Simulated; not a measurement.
Infrared modes and screening in SrHfO3 (I4/mcm)

Perturbation theory with PBEsol in a plane-wave code on the PBEsol cell, ground state and force constants on a 6×6×6 mesh. Spin-unpolarised throughout; all numbers are computed.

Space group I4/mcm (No. 140), tetragonal; a = 5.714 Å, c = 8.271 Å in the conventional setting, 13.50 Å³ an atom. Around Sr lie 8 O at 2.59–2.86 Å; around Hf lie 6 O at 2.07 Å; around O lie 2 Hf at 2.07 Å and 2 Sr at 2.59 Å; around O lie 2 Hf at 2.07 Å and 4 Sr at 2.86 Å.

```cif
data_structure
_symmetry_space_group_name_H-M 'P 1'
_symmetry_Int_Tables_number 1
_cell_length_a 5.7819
_cell_length_b 5.7819
_cell_length_c 5.7819
_cell_angle_alpha 120.771
_cell_angle_beta 120.771
_cell_angle_gamma 88.670
_cell_volume 135.05
loop_
_atom_site_label
_atom_site_type_symbol
_atom_site_fract_x
_atom_site_fract_y
_atom_site_fract_z
_atom_site_occupancy
Sr1 Sr 0.25000 0.75000 0.50000 1
Sr2 Sr 0.75000 0.25000 0.50000 1
Hf1 Hf 0.50000 0.50000 0.00000 1
Hf2 Hf 0.00000 0.00000 0.00000 1
O1 O 0.69258 0.19258 0.88516 1
O2 O 0.19258 0.30742 0.50000 1
O3 O 0.80742 0.69258 0.50000 1
O4 O 0.30742 0.80742 0.11484 1
O5 O 0.75000 0.75000 0.00000 1
O6 O 0.25000 0.25000 0.00000 1
```

Optical modes without the longitudinal term (negative means imaginary):
```
ω (cm⁻¹)  degeneracy  IR intensity, summed over the level ((D/Å)²/amu)
     -79           2                                              0.00
      98           2                                             29.20
     130           2                                              0.00
     137           1                                              0.00
     145           1                                              4.15
     176           2                                             42.41
     203           2                                              0.25
     216           1                                             54.52
     226           1                                              0.00
     250           1                                              0.00
     260           2                                             36.14
     260           1                                              0.00
     381           2                                              0.00
     407           1                                              0.00
     528           2                                             66.80
     559           1                                             36.40
     594           1                                              0.00
     602           1                                              0.00
     817           1                                              0.00
```

One optical level at Γ is imaginary (79i cm⁻¹, printed negative), so this structure is unstable at this level. Of the real levels 8 are infrared active, the strongest at 528 cm⁻¹.

The clamped-ion dielectric constant comes out as 4.44 along x and y, 4.58 along z. Born charges, averaged over directions: Sr +2.53, Hf +5.70, O -2.75 e.

For comparison, on the r2SCAN cell the mean ε∞ is 4.40 with PBE (ground state on 6×6×6; least gap 4.17 eV).

Spin-orbit coupling is left out, which matters wherever the heavy atoms make up the band edges.

Time and hardware: 6 timed runs behind this needed 11 s to 9.6 min of wall time each (median 41 s), on 4 threads of Arm Neoverse V2. For example: PBE band structure (10 atoms), 11 s; PBEsol relaxation (10 atoms), 28 s; PBE relaxation (10 atoms), 33 s; r2SCAN relaxation (10 atoms), 49 s; PBEsol phonon run, 9.6 min. Launch command: `dft run input.yaml --threads 4 --pin off --max-ram 7372MiB --backend cpu --events-out ev --progress --plain --runs-dir out`. The times give a sense of scale, and aren't a controlled comparison. The hosts were shared, and the program was a development build.
